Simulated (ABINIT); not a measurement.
The system is MnPd.

```xyz
2
Lattice="2.8770 0.0000 0.0000 0.0000 2.8770 0.0000 0.0000 0.0000 3.5850" Properties=species:S:1:pos:R:3 pbc="T T T"
Pd    1.4385    1.4385    1.7925
Mn    0.0000    0.0000    0.0000
```

Program: ABINIT 10.8.3 (patched build). Alike in all runs: task single point; potentials or basis JTH PAW PBE v2.0; spin collinear, ferromagnetic start; cell as given; k mesh 7 × 7 × 6; cutoff (eV) 844; smearing fermi-dirac 0.05 eV.

**Question.** Order these runs on this cell by their pressure, lowest first.
A. level PBE
B. level RPBE
C. level LDA
D. level PBEsol
E. level BLYP

**Answer.** C (-9.6 GPa), D (-4.0 GPa), A (3.2 GPa), B (7.6 GPa), E (10.6 GPa).

Caveats: the PAW data sets were made with another functional, which shifts forces and pressure a little (some runs).

Time and hardware: 5 timed runs behind this (inputs of 2 atoms) took 2 to 2.6 min of wall time each (median 2.1 min), on one thread of Intel Xeon 6975P-C (Granite Rapids). The hosts were shared with other jobs, which can slow a run.
